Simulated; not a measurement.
# SnAs: strain energy, fitted

SnAs, Fm-3m, a = 5.749 Å. The structure is a COD entry; whether it is the stable form wasn't checked. The program: r2SCAN, PAW, 500 eV, Γ-centred 14×14×10 mesh on 4 atoms, Gaussian smearing 0.10 eV; no spin polarisation. Series: shear of c along a, cell held, atoms fixed by symmetry; x is the strain in per cent (engineering shear). The axes a, b, c are those of the computed cell (4.065, 4.065, 5.749 Å), along [1 1 0], [-1 1 0], [0 0 1] of the cell named above. y is the free energy over the unstrained cell, V0 = 23.745 Å³/atom. Symmetry makes y even in x.

```
x (%) y (meV/atom)
  0.0          0.00
  1.5          0.57
  3.0          2.29
  4.5          5.13
  6.0          9.06
  9.0             ?
```

Problem. Fit y = c2 x² + c4 x⁴ to the other rows, turn c2 into a modulus, and predict the missing energy.

Solution. Least squares on the rows shown. y = 0.25536 x² − 0.00010241 x⁴. In eV per unit strain² c2 is 2.554; this is the shear stiffness (E = ½ C V0 γ²): 2 × 2.554 × 160.2 / (23.745) = 34 GPa. At x = 9.0 the fit asked for gives 20.01 meV/atom. The run gave 20.08 meV/atom, so the fit is 0.07 meV/atom too low, a small miss on the scale of the series. The form still works here, 50 % of the fitted range beyond its end.

Cost: 6 runs of about 16 core-minutes in all, on Arm Neoverse V2 (shared hosts).